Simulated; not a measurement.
# YbS (Fm-3m): equation of state

The task here is to estimate one member of a computed series from the others.

Program: an electronic-structure code. Level of theory: DFT PBE+U (U_eff = 6 eV on Yb 4f), scalar-relativistic, plane waves, PAW. These are calculated values, not measurements.

**The structure to begin with**

Symmetry: Fm-3m, No. 225, cubic system. Conventional cell: a = 5.711 Å, b = 5.711 Å, c = 5.711 Å, α = 90.00°, β = 90.00°, γ = 90.00°. Yb (site symmetry m-3m) is surrounded by 6 S at 2.86 Å. S (site symmetry m-3m) is surrounded by 6 Yb at 2.86 Å.

Structure file:

```
CELL_PARAMETERS angstrom
0.00000 2.85533 2.85533
2.85533 0.00000 2.85533
2.85533 2.85533 0.00000
ATOMIC_POSITIONS crystal
Yb 0.50000 0.50000 0.50000
S 0.00000 0.00000 0.00000
```

An earlier run at PBE+U (U_eff = 6 eV on Yb 4f) left this cell at 23.279 Å³/atom and 0.00 GPa (10×10×10 mesh).

Volume factors to run: 0.980, 1.020, 0.960, 1.040.

The first run:

The input, input.yaml:

```yaml
crystal:
  lattice:
    - [0.0, 2.8361649946, 2.8361649946]
    - [2.8361649946, 0.0, 2.8361649946]
    - [2.8361649946, 2.8361649946, 0.0]
  atoms:
    - { symbol: Yb, position: [0.5, 0.5, 0.5] }
    - { symbol: S, position: [0.0, 0.0, 0.0] }
basis:
  ecutwfc: 420
  ecutrho_ratio: 4
kpoints:
  mp_grid: { grid: [10, 10, 10] }
hamiltonian:
  xc: pbe
  hubbard: { sites: [{ species: Yb, l: f, u_eff: 6.0 }] }
scf:
  occupations: { method: gaussian, width: 0.05 }
output:
  forces: true
  stress: true
  eigenvalues: true
  populations: true
  hubbard: { sites: [{ species: Yb, l: f }] }
```

Run with:

```console
$ dft run input.yaml --threads 2 --pin off --max-ram 5120MiB --backend cpu --events-out ev --progress --plain --runs-dir out
```

Among the steps run: Scaling the volume by 0.980; Volume × 1.020; At 0.960 of the relaxed volume; Volume × 1.040.

One table of the session follows, with a row left open; its other results are not shown here.

It belongs to the step «Energy and pressure against volume». 

| volume (Å³/atom) | energy (meV/atom) | pressure (GPa) | gap (eV) |
| --- | --- | --- | --- |
| 22.348 | 6.98 | 2.49 | 0.83 |
| 22.814 | 1.68 | 1.18 | 0.94 |
| 23.279 | 0.00 | 0.00 | 1.04 |
| 23.745 | ? | ? | ? |
| 24.210 | 6.13 | -2.04 | 1.23 |

Estimate the missing values for volume (Å³/atom) = 23.745.

Worked estimate for «energy (meV/atom)». A straight line through the neighbours (23.279, 0.00) and (24.210, 6.13) gives 0.00 + (6.13 − 0.00) × (23.745 − 23.279) / (24.210 − 23.279) = 3.07; a parabola fitted to 3 rows on both sides gives 1.49.

As computed: energy (meV/atom): 1.59; pressure (GPa): -1.07; gap (eV): 1.14. In «energy (meV/atom)» the line misses by +1.48 and the parabola by -0.10.

Run times: 5 of the runs behind this (PBE+U single point; inputs of 2 atoms) took 19 to 59 s of wall time each (median 21 s), on 2 threads of Intel Xeon at 2.5 GHz (Skylake/Cascade Lake). The hosts were shared with other jobs. The program was a development build.
